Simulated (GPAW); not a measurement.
# SiC (Moissanite 3C) (F-43m) in GPAW: notebook, part 2 of 2

GPAW 26.7.0.

## (3) Relaxation of cell and atoms, PBE

Input file run.py:

```python
from ase import Atoms
from ase.filters import FrechetCellFilter
from ase.io import write
from ase.optimize import BFGS
from gpaw import GPAW, PW

atoms = Atoms(['Si', 'C'],
              cell=[[0.0, 2.179, 2.179],
                    [2.179, 0.0, 2.179],
                    [2.179, 2.179, 0.0]],
              scaled_positions=[[0.0, 0.0, 0.0],
                                [0.75, 0.75, 0.75]],
              pbc=True)

calc = GPAW(mode=PW(800),
            xc='PBE',
            kpts={'size': (10, 10, 10), 'gamma': True},
            occupations={'name': 'fermi-dirac', 'width': 0.05},
            nbands=11,
            convergence={'density': 1e-05, 'forces': 0.0001},
            maxiter=150,
            txt='gpaw.txt')
atoms.calc = calc
opt = BFGS(FrechetCellFilter(atoms), trajectory='relax.traj', logfile='-')
done = opt.run(fmax=0.02, steps=60)
calc.write('gs.gpw')
write('result.traj', atoms)
print('Converged:', done)
print('Cell:', atoms.cell.cellpar().round(4))
print('Volume:', round(atoms.get_volume(), 4))
print(atoms.get_scaled_positions().round(5))
```

Potentials or basis: GPAW PAW data sets (gpaw-data 1.2.1), pw.

On the command line:

```sh
$ OMP_NUM_THREADS=1 python run.py
```

gpaw.txt:

```text
__  _  _
 | _ |_)|_||  |
 |__||  | ||/\| - 26.7.0

Input parameters:
  mode=PW(ecut=800.0),
  convergence={'density': 1e-05, 'forces': 0.0001},
  kpts=MonkhorstPack(size=(10, 10, 10), gamma=True),
  maxiter=150,
  nbands=11,
  occupations=Occupations(name='fermi-dirac', width=0.05),
  xc=XC(name='PBE')

Diagonalizing LCAO Hamiltonian
Converting LCAO to pw mode

                 C

       Si

Atoms  # Å, Bohr magnetons
|   | symbol |        x |        y |        z |    initial magnetic moments |
|---|--------|----------|----------|----------|-----------------------------|
| 0 |     Si | 0.000000 | 0.000000 | 0.000000 | ( 0.0000,  0.0000,  0.0000) |
| 1 |      C | 3.268500 | 3.268500 | 3.268500 | ( 0.0000,  0.0000,  0.0000) |

Unit cell  # Å
| periodic |        x |        y |        z |  lengths |    angles |
|----------|----------|----------|----------|----------|-----------|
|      yes | 0.000000 | 2.179000 | 2.179000 | 3.081571 | 60.000000 |
|      yes | 2.179000 | 0.000000 | 2.179000 | 3.081571 | 60.000000 |
|      yes | 2.179000 | 2.179000 | 0.000000 | 3.081571 | 60.000000 |

Number of symmetries: 24
Symmetry operations  # r_c * U_cc + t_c -> r_c
|    | kind |            matrix            |
|----|------|------------------------------|
|  0 |  E   |  1, 0, 0,  0, 1, 0,  0, 0, 1 |
|  1 |  σ   |  1, 0, 0,  0, 0, 1,  0, 1, 0 |
|  2 |  σ   |  1, 0,-1,  0, 1,-1,  0, 0,-1 |
|  3 |  C3  |  1, 0,-1,  0, 0,-1,  0, 1,-1 |
|  4 |  C3  |  1,-1, 0,  0,-1, 1,  0,-1, 0 |
|  5 |  σ   |  1,-1, 0,  0,-1, 0,  0,-1, 1 |
|  6 |  σ   |  0, 1, 0,  1, 0, 0,  0, 0, 1 |
|  7 |  C3  |  0, 1, 0,  0, 0, 1,  1, 0, 0 |
|  8 |  C2  |  0, 1,-1,  1, 0,-1,  0, 0,-1 |
|  9 |  S4  |  0, 1,-1,  0, 0,-1,  1, 0,-1 |
| 10 |  C3  |  0, 0, 1,  1, 0, 0,  0, 1, 0 |
| 11 |  σ   |  0, 0, 1,  0, 1, 0,  1, 0, 0 |
| 12 |  S4  |  0, 0,-1,  1, 0,-1,  0, 1,-1 |
| 13 |  C3  |  0, 0,-1,  0, 1,-1,  1, 0,-1 |
[... 143 lines left out ...]
SCF iterations
|iter     | |      energy | eigst |  dens |force |
|---------|-|-------------|-------|-------|------|
|iter:   1| |  -16.600380 | -0.14 |       |      |
|iter:   2| |  -16.224166 | -2.40 | -0.56 |      |
|iter:   3| |  -14.971365 | -0.86 | -0.61 |      |
|iter:   4| |  -14.976867 | -2.91 | -1.32 |      |
|iter:   5| |  -14.980123 | -3.44 | -1.68 |      |
|iter:   6| |  -14.980190c| -5.39 | -2.69 |      |
|iter:   7| |  -14.980196c| -6.57 | -3.26 |      |
|iter:   8| |  -14.980196c| -8.21c| -4.13 |      |
|iter:   9| |  -14.980196c| -8.47c| -5.07c|      |
|iter:  10| |  -14.980196c| -9.37c| -5.69c|-15.98c|

Converged in 10 steps
Energy contributions relative to reference atoms: (reference = -8913.972366)

Energy contributions:
  Kinetic:          16.218446
  Coulomb:         -13.664374
  Zero:             -0.014490
  External:          0.000000
  Xc:              -17.519778
  Entropy:          -0.000000
  Spinorbit:         0.000000
  ----------------------------
  Free energy:     -14.980196
  Extrapolated:    -14.980196
[... 26 lines left out ...]
Stress tensor  # eV/Ang^3
|         x |         y |         z |
|-----------|-----------|-----------|
| -0.028153 |  0.000000 |  0.000000 |
|  0.000000 | -0.028153 | -0.000000 |
|  0.000000 | -0.000000 | -0.028153 |

Forces  # eV/Ang
|        x |       y |        z |
|----------|---------|----------|
| -0.00000 | 0.00000 | -0.00000 |  # Si   0
|  0.00000 | 0.00000 |  0.00000 |  # C    1

Interpolating wave functions to new cell

                 C

       Si

Atoms  # Å, Bohr magnetons
|   | symbol |         x |        y |         z |    initial magnetic moments |
|---|--------|-----------|----------|-----------|-----------------------------|
| 0 |     Si | -0.000000 | 0.000000 | -0.000000 | ( 0.0000,  0.0000,  0.0000) |
| 1 |      C |  3.275307 | 3.275307 |  3.275307 | ( 0.0000,  0.0000,  0.0000) |

Unit cell  # Å
| periodic |         x |        y |        z |  lengths |    angles |
|----------|-----------|----------|----------|----------|-----------|
|      yes | -0.000000 | 2.183538 | 2.183538 | 3.087989 | 60.000000 |
|      yes |  2.183538 | 0.000000 | 2.183538 | 3.087989 | 60.000000 |
|      yes |  2.183538 | 2.183538 | 0.000000 | 3.087989 | 60.000000 |

Number of symmetries: 24
Symmetry operations  # r_c * U_cc + t_c -> r_c
|    | kind |            matrix            |
|----|------|------------------------------|
|  0 |  E   |  1, 0, 0,  0, 1, 0,  0, 0, 1 |
|  1 |  σ   |  1, 0, 0,  0, 0, 1,  0, 1, 0 |
|  2 |  σ   |  1, 0,-1,  0, 1,-1,  0, 0,-1 |
|  3 |  C3  |  1, 0,-1,  0, 0,-1,  0, 1,-1 |
|  4 |  C3  |  1,-1, 0,  0,-1, 1,  0,-1, 0 |
|  5 |  σ   |  1,-1, 0,  0,-1, 0,  0,-1, 1 |
|  6 |  σ   |  0, 1, 0,  1, 0, 0,  0, 0, 1 |
|  7 |  C3  |  0, 1, 0,  0, 0, 1,  1, 0, 0 |
|  8 |  C2  |  0, 1,-1,  1, 0,-1,  0, 0,-1 |
|  9 |  S4  |  0, 1,-1,  0, 0,-1,  1, 0,-1 |
| 10 |  C3  |  0, 0, 1,  1, 0, 0,  0, 1, 0 |
| 11 |  σ   |  0, 0, 1,  0, 1, 0,  1, 0, 0 |
| 12 |  S4  |  0, 0,-1,  1, 0,-1,  0, 1,-1 |
| 13 |  C3  |  0, 0,-1,  0, 1,-1,  1, 0,-1 |
[... 143 lines left out ...]
SCF iterations
|iter     | |      energy | eigst |  dens |force |
|---------|-|-------------|-------|-------|------|
|iter:   1| |  -14.983696 | -2.49 |       |      |
|iter:   2| |  -14.983658 | -6.13 | -2.53 |      |
|iter:   3| |  -14.983485c| -4.48 | -2.56 |      |
|iter:   4| |  -14.983479c| -6.10 | -3.19 |      |
|iter:   5| |  -14.983479c| -6.82 | -3.64 |      |
|iter:   6| |  -14.983479c| -8.08c| -4.38 |      |
|iter:   7| |  -14.983479c| -9.10c| -5.30c|      |
|iter:   8| |  -14.983479c| -9.85c| -5.98c|-15.92c|

Converged in 8 steps
Energy contributions relative to reference atoms: (reference = -8913.972366)

Energy contributions:
  Kinetic:          15.580006
  Coulomb:         -13.172574
  Zero:             -0.013866
  External:          0.000000
  Xc:              -17.377045
  Entropy:          -0.000000
  Spinorbit:         0.000000
  ----------------------------
  Free energy:     -14.983479
  Extrapolated:    -14.983479
[... 26 lines left out ...]
Stress tensor  # eV/Ang^3
|         x |         y |         z |
|-----------|-----------|-----------|
| -0.019281 |  0.000000 |  0.000000 |
|  0.000000 | -0.019281 | -0.000000 |
|  0.000000 | -0.000000 | -0.019281 |

Forces  # eV/Ang
|        x |        y |       z |
|----------|----------|---------|
| -0.00000 | -0.00000 | 0.00000 |  # Si   0
|  0.00000 |  0.00000 | 0.00000 |  # C    1

Interpolating wave functions to new cell

                 C

       Si

Atoms  # Å, Bohr magnetons
|   | symbol |         x |        y |         z |    initial magnetic moments |
|---|--------|-----------|----------|-----------|-----------------------------|
| 0 |     Si | -0.000000 | 0.000000 | -0.000000 | ( 0.0000,  0.0000,  0.0000) |
| 1 |      C |  3.290451 | 3.290451 |  3.290451 | ( 0.0000,  0.0000,  0.0000) |

Unit cell  # Å
| periodic |         x |         y |         z |  lengths |    angles |
|----------|-----------|-----------|-----------|----------|-----------|
|      yes | -0.000000 |  2.193634 |  2.193634 | 3.102267 | 60.000000 |
|      yes |  2.193634 | -0.000000 |  2.193634 | 3.102267 | 60.000000 |
|      yes |  2.193634 |  2.193634 | -0.000000 | 3.102267 | 60.000000 |

Number of symmetries: 24
Symmetry operations  # r_c * U_cc + t_c -> r_c
|    | kind |            matrix            |
|----|------|------------------------------|
|  0 |  E   |  1, 0, 0,  0, 1, 0,  0, 0, 1 |
|  1 |  σ   |  1, 0, 0,  0, 0, 1,  0, 1, 0 |
|  2 |  σ   |  1, 0,-1,  0, 1,-1,  0, 0,-1 |
|  3 |  C3  |  1, 0,-1,  0, 0,-1,  0, 1,-1 |
|  4 |  C3  |  1,-1, 0,  0,-1, 1,  0,-1, 0 |
|  5 |  σ   |  1,-1, 0,  0,-1, 0,  0,-1, 1 |
|  6 |  σ   |  0, 1, 0,  1, 0, 0,  0, 0, 1 |
|  7 |  C3  |  0, 1, 0,  0, 0, 1,  1, 0, 0 |
|  8 |  C2  |  0, 1,-1,  1, 0,-1,  0, 0,-1 |
|  9 |  S4  |  0, 1,-1,  0, 0,-1,  1, 0,-1 |
| 10 |  C3  |  0, 0, 1,  1, 0, 0,  0, 1, 0 |
| 11 |  σ   |  0, 0, 1,  0, 1, 0,  1, 0, 0 |
| 12 |  S4  |  0, 0,-1,  1, 0,-1,  0, 1,-1 |
| 13 |  C3  |  0, 0,-1,  0, 1,-1,  1, 0,-1 |
[... 143 lines left out ...]
SCF iterations
|iter     | |      energy | eigst |  dens |force |
|---------|-|-------------|-------|-------|------|
|iter:   1| |  -14.987799 | -1.82 |       |      |
|iter:   2| |  -14.987609 | -5.46 | -2.18 |      |
|iter:   3| |  -14.986754c| -3.79 | -2.22 |      |
|iter:   4| |  -14.986726c| -5.41 | -2.84 |      |
|iter:   5| |  -14.986724c| -6.11 | -3.29 |      |
|iter:   6| |  -14.986724c| -7.38 | -4.02 |      |
|iter:   7| |  -14.986724c| -8.44c| -4.97 |      |
|iter:   8| |  -14.986724c| -9.19c| -5.62c|      |
|iter:   9| |  -14.986724c|-10.37c| -6.58c|-15.95c|

Converged in 9 steps
Energy contributions relative to reference atoms: (reference = -8913.972366)

Energy contributions:
  Kinetic:          14.187942
  Coulomb:         -12.099188
  Zero:             -0.012468
  External:          0.000000
  Xc:              -17.063011
  Entropy:          -0.000000
  Spinorbit:         0.000000
  ----------------------------
  Free energy:     -14.986724
  Extrapolated:    -14.986724
[... 26 lines left out ...]
Stress tensor  # eV/Ang^3
|         x |         y |         z |
|-----------|-----------|-----------|
| -0.000365 |  0.000000 |  0.000000 |
|  0.000000 | -0.000365 | -0.000000 |
|  0.000000 | -0.000000 | -0.000365 |

Forces  # eV/Ang
|        x |       y |        z |
|----------|---------|----------|
|  0.00000 | 0.00000 | -0.00000 |  # Si   0
| -0.00000 | 0.00000 | -0.00000 |  # C    1

# Writing to gs.gpw (mode='')
```

What came out:

```yaml
Free_energy: -14.9867 eV
Relaxed_volume: 10.56 Å³/atom
Relaxed_cell: a = 3.102 Å, b = 3.102 Å, c = 3.102 Å, α = 60.00°, β = 60.00°, γ = 60.00°
Space_group_after_relaxing_to_0.05_Å: F-43m (No. 216)
Energy_gained_by_relaxing: 3.3 meV/atom
Ionic_steps: 3
Pressure_after_relaxing: 0.1 GPa
Band_gap_on_the_k_mesh: 1.37 eV, indirect (least direct gap 4.52 eV)
```

The path:
| step | energy change (eV) | largest force (eV/Å) | pressure (GPa) | volume (Å³) |
| --- | --- | --- | --- | --- |
| 1 | 0.0000 | 0.0000 | 4.51 | 20.69 |
| 2 | -0.0033 | 0.0000 | 3.09 | 20.82 |
| 3 | -0.0065 | 0.0000 | 0.06 | 21.11 |

Final structure:
```
Si C
1.0
     0.00000    2.19363    2.19363
     2.19363    0.00000    2.19363
     2.19363    2.19363    0.00000
Si C
1 1
Direct
  0.00000 0.00000 0.00000
  0.75000 0.75000 0.75000
```

Caveat: the real-space grid changes only in steps as the cell moves. Zero-point motion and thermal expansion aren't in these numbers.

## (4) Relaxation of cell and atoms, PBEsol

Input file run.py:

```python
from ase.filters import FrechetCellFilter
from ase.io import read, write
from ase.optimize import BFGS
from gpaw import GPAW, PW, setup_paths

setup_paths.insert(0, '.')

atoms = read('POSCAR')

calc = GPAW(mode=PW(800),
            xc='PBEsol',
            kpts={'size': (10, 10, 10), 'gamma': True},
            occupations={'name': 'fermi-dirac', 'width': 0.05},
            nbands=11,
            convergence={'density': 1e-05, 'forces': 0.0001},
            maxiter=150,
            txt='gpaw.txt')
atoms.calc = calc
opt = BFGS(FrechetCellFilter(atoms), trajectory='relax.traj', logfile='-')
done = opt.run(fmax=0.02, steps=60)
calc.write('gs.gpw')
write('result.traj', atoms)
print('Converged:', done)
print('Cell:', atoms.cell.cellpar().round(4))
print('Volume:', round(atoms.get_volume(), 4))
print(atoms.get_scaled_positions().round(5))
```

Input file POSCAR:

```
SiC
1.0
    0.0000000000      2.1790000000      2.1790000000
    2.1790000000      0.0000000000      2.1790000000
    2.1790000000      2.1790000000      0.0000000000
Si C
1 1
Direct
    0.0000000000      0.0000000000      0.0000000000
    0.7500000000      0.7500000000      0.7500000000
```

Potentials or basis: PAW data sets generated in the run's folder for this functional, pw.

On the command line:

```sh
$ gpaw-setup -f PBEsol C Si
$ OMP_NUM_THREADS=1 python run.py
```

Results (log left out):

```
Free energy                            : -15.8634 eV
Relaxed volume                         : 10.39 Å³/atom
Relaxed cell                           : a = 3.086 Å, b = 3.086 Å, c = 3.086 Å, α = 60.00°, β = 60.00°, γ = 60.00°
Space group after relaxing (to 0.05 Å) : F-43m (No. 216)
Energy gained by relaxing              : 0.2 meV/atom
Ionic steps                            : 3
Pressure after relaxing                : 0.0 GPa
Band gap on the k mesh                 : 1.24 eV, indirect (least direct gap 4.45 eV)
```

The path:
```
step  energy change (eV)  largest force (eV/Å)  pressure (GPa)  volume (Å³)
   1              0.0000                0.0000            0.99        20.69
   2             -0.0002                0.0000            0.68        20.72
   3             -0.0004                0.0000            0.00        20.78
```

Final structure:
```yaml
crystal:
  lattice:
    - [0.00000, 2.18221, 2.18221]
    - [2.18221, 0.00000, 2.18221]
    - [2.18221, 2.18221, 0.00000]
  atoms:
    - { symbol: Si, position: [0.00000, 0.00000, 0.00000] }
    - { symbol: C, position: [0.75000, 0.75000, 0.75000] }
```

Levels at points of the mesh, in eV from the valence-band top:
```tsv
k point	band 1	band 2	band 3	band 4	band 5	band 6	band 7
(0.00, 0.00, 0.00)	-15.40	0.00	0.00	0.00	6.17	7.21	7.21
(0.50, 0.50, 0.00)	-10.35	-7.82	-3.21	-3.21	1.24	4.18	13.90
(0.50, 0.50, 0.50)	-11.81	-8.58	-1.06	-1.06	5.33	7.12	7.12
```

Caveat: the real-space grid changes only in steps as the cell moves.

## (5) Relaxation of cell and atoms, RPBE

Edit run.py of step 4 so:

```diff
@@ -3,5 +3,3 @@
 from ase.optimize import BFGS
-from gpaw import GPAW, PW, setup_paths
-
-setup_paths.insert(0, '.')
+from gpaw import GPAW, PW
 
@@ -10,3 +8,3 @@
 calc = GPAW(mode=PW(800),
-            xc='PBEsol',
+            xc='RPBE',
             kpts={'size': (10, 10, 10), 'gamma': True},
```

POSCAR is that of step 4.

Potentials or basis: the program's PAW data sets (release 1.2.1) made for this functional, pw.

On the command line:

```sh
$ OMP_NUM_THREADS=1 python run.py
```

It converged, with:

| Quantity | Value |
| --- | --- |
| Free energy | -14.1973 eV |
| Relaxed volume | 10.71 Å³/atom |
| Relaxed cell | a = 3.117 Å, b = 3.117 Å, c = 3.117 Å, α = 60.00°, β = 60.00°, γ = 60.00° |
| Space group after relaxing (to 0.05 Å) | F-43m (No. 216) |
| Energy gained by relaxing | 9.4 meV/atom |
| Ionic steps | 3 |
| Pressure after relaxing | 0.2 GPa |
| Band gap on the k mesh | 1.39 eV, indirect (least direct gap 4.52 eV) |

Step by step:
| step | energy change (eV) | largest force (eV/Å) | pressure (GPa) | volume (Å³) |
| --- | --- | --- | --- | --- |
| 1 | 0.0000 | 0.0000 | 7.81 | 20.69 |
| 2 | -0.0095 | 0.0000 | 5.31 | 20.92 |
| 3 | -0.0187 | 0.0000 | 0.17 | 21.42 |

Final structure:
```
Si C
1.0
     0.00000    2.20429    2.20429
     2.20429    0.00000    2.20429
     2.20429    2.20429    0.00000
Si C
1 1
Cartesian
  0.0000 0.0000 0.0000
  3.3064 3.3064 3.3064
```

Levels at points of the mesh, in eV from the valence-band top:
```
           k point  band 1  band 2  band 3  band 4  band 5  band 6  band 7
(0.00, 0.00, 0.00)  -15.17    0.00    0.00    0.00    5.85    7.10    7.10
(0.50, 0.50, 0.00)  -10.35   -7.68   -3.13   -3.13    1.39    4.26   13.71
(0.50, 0.50, 0.50)  -11.75   -8.35   -1.05   -1.05    5.16    7.10    7.10
```

Caveat: the real-space grid changes only in steps as the cell moves.

## (6) Overview

```tsv
level	potentials or basis	gap on the mesh (eV)	pressure (GPa)	relaxed volume (Å³/atom)
LDA	the program's PAW data sets (release 1.2.1) made for this functional, pw	1.30	0.0	10.19
PBE	GPAW PAW data sets (gpaw-data 1.2.1), pw	1.37	0.1	10.56
PBEsol	PAW data sets generated in the run's folder for this functional, pw	1.24	0.0	10.39
RPBE	the program's PAW data sets (release 1.2.1) made for this functional, pw	1.39	0.2	10.71
```

Alike in all rows: task relaxation of cell and atoms; no spin polarisation; cell relaxed; k mesh 10 × 10 × 10; cutoff (eV) 800; smearing fermi-dirac 0.05 eV.

Caveats: the real-space grid changes only in steps as the cell moves.

Total energies depend on the potentials used, so only differences within one code and one set of settings carry meaning.
